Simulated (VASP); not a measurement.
## GaS: equation of state with PBEsol

Crystal: GaS.

```xyz
4
Lattice="1.8018 1.0403 7.9893 -1.8018 1.0403 7.9893 0.0000 -2.0806 7.9893" Properties=species:S:1:pos:R:3 pbc="T T T"
Ga    0.0000    0.0000    1.2181
Ga    0.0000    0.0000   22.7498
S     0.0000    0.0000   18.2623
S     0.0000    0.0000    5.7056
```

Measurements of this composition are mostly on another form, of space group No. 194.

```json
{"Program": "VASP 6.6.1", "Task": "equation of state", "Functional": "PBEsol", "Potentials or basis": "VASP PAW PBE potentials, release 64 (Ga_d, S)", "Cutoff": "520 eV", "k mesh": "9 × 9 × 9", "Occupations": "fermi-dirac, width 0.05 eV", "Spin": "no spin polarisation", "Ladder": "free", "Further INCAR settings": "ALGO = Normal; EDIFF = 1e-07; NBANDS = 27"}
```

- Equilibrium volume: 22.26 Å³/atom
- Bulk modulus at fixed shape and positions: 67 GPa
- Pressure derivative of the bulk modulus: 4.5

Energy against volume, from the lowest point:
| volume (Å³/atom) | energy (meV/atom) |
| --- | --- |
| 21.115 | 13.32 |
| 21.564 | 4.51 |
| 22.014 | 0.23 |
| 22.463 | 0.00 |
| 22.912 | 3.41 |
| 23.361 | 10.06 |
| 23.811 | 19.63 |

All runs of the series together: 57 min on 1 thread of Intel(R) Xeon(R) 6975P-C (Granite Rapids), with other jobs on the host.

Caveat: the cell was scaled at fixed shape and fractional positions, which overstates the stiffness of a crystal with free parameters, most of all of layers and chains; the PAW data sets were made with another functional, which shifts forces and pressure a little.
